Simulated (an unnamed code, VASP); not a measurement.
**Two plane-wave programs on AlCo3**

Contents of INCAR:

```
SYSTEM = AlCo3
PREC = Accurate ; ENCUT = 520
EDIFF = 1E-6 ; ISMEAR = 1
SIGMA = 0.1 ; LREAL = .False.
LASPH = .True. ; NELM = 150
ALGO = Normal ; ISIF = 2
LWAVE = .False. ; LCHARG = .False.
ISPIN = 2 ; MAGMOM = 0 3.2 3.2 3.2
LORBIT = 11 ; LMAXMIX = 4
GGA = PE ; NBANDS = 27
```

The input KPOINTS:

```
Automatic mesh
0
Gamma
  5 5 5
  0 0 0
```

Contents of POSCAR:

```
AlCo3
1.0
    3.5505300000     -0.0251100000      0.0183500000
   -0.0251100000      3.5834700000     -0.0113100000
    0.0183500000     -0.0113100000      3.6766700000
Al Co
1 3
Direct
    0.9751799993      0.9832000003      0.0033400003
    0.4881600010      0.4890199996      0.9948399993
    0.5020899999      0.0125199987      0.4989999999
    0.0300999993      0.5107699999      0.4858400002
```

Input for the unnamed code:

```yaml
crystal:
  lattice:
    - [3.55053, -0.02511, 0.01835]
    - [-0.02511, 3.58347, -0.01131]
    - [0.01835, -0.01131, 3.67667]
  atoms:
    - { symbol: Al, position: [0.9751799993246772, 0.9832000003311828, 0.0033400003307715543], spin: 0.0 }
    - { symbol: Co, position: [0.48816000095855777, 0.48901999961378323, 0.9948399992868662], spin: 3.2 }
    - { symbol: Co, position: [0.5020899998507234, 0.012519998742920552, 0.4989999999152825], spin: 3.2 }
    - { symbol: Co, position: [0.03009999934991631, 0.5107699998566966, 0.4858400002475904], spin: 3.2 }
kpoints:
  mp_grid:
    grid: [5, 5, 5]
hamiltonian:
  xc: pbe
  pseudopotentials:
    kind: paw
magnetization:
  spin_polarized: true
scf:
  convergence:
    dr2_threshold: 1.0e-08
  occupations:
    method: cold
output:
  write_density: true
  write_potential: true
  volumetric_format: npy
  elf: true
  cutoff_correction: 756.0
```

The cell comes from a database or a generator and needn't be the stable form of this composition.

Alike in both runs: task single point; functional PBE; k mesh 5 × 5 × 5; collinear spin.

|  | VASP | unnamed code |
| --- | --- | --- |
| version | VASP 6.6.1 | unnamed code |
| potentials or method | VASP PAW PBE potentials, release 64 (Al, Co) | plane waves, PAW |
| plane-wave cutoff (eV) | 520 | 420 |
| occupations | methfessel-paxton of order 1, width 0.1 eV | cold |
| valence electrons in the cell | 30 | 54 |

The unnamed code gave:

| Quantity | Value |
| --- | --- |
| gap on the k mesh at the Fermi level (eV) | none |
| net moment per atom (μB) | 0.96 |
| size of the moment on the site where the two differ most (μB) | 1.41 |

Problem. What did VASP give for the same quantities?

Solution. gap on the k mesh at the Fermi level (eV): none; net moment per atom (μB): 0.95; size of the moment on the site where the two differ most (μB): 1.38.

Site moments also hang on the region over which each program counts them. A gap of «none» marks a metal or a gap that the smearing closes. The two sets of potentials don't hold the same shells in valence. The unnamed code warned: «given_moment_on_shells».

How long it took:

- unnamed code: 57 s of wall time on 1 thread of an Arm Neoverse V2.

Each time is that of a single run on a shared host, so it is rough. A run may also have computed things that aren't shown. The unnamed code was a development build. These times show the scale of the cost.
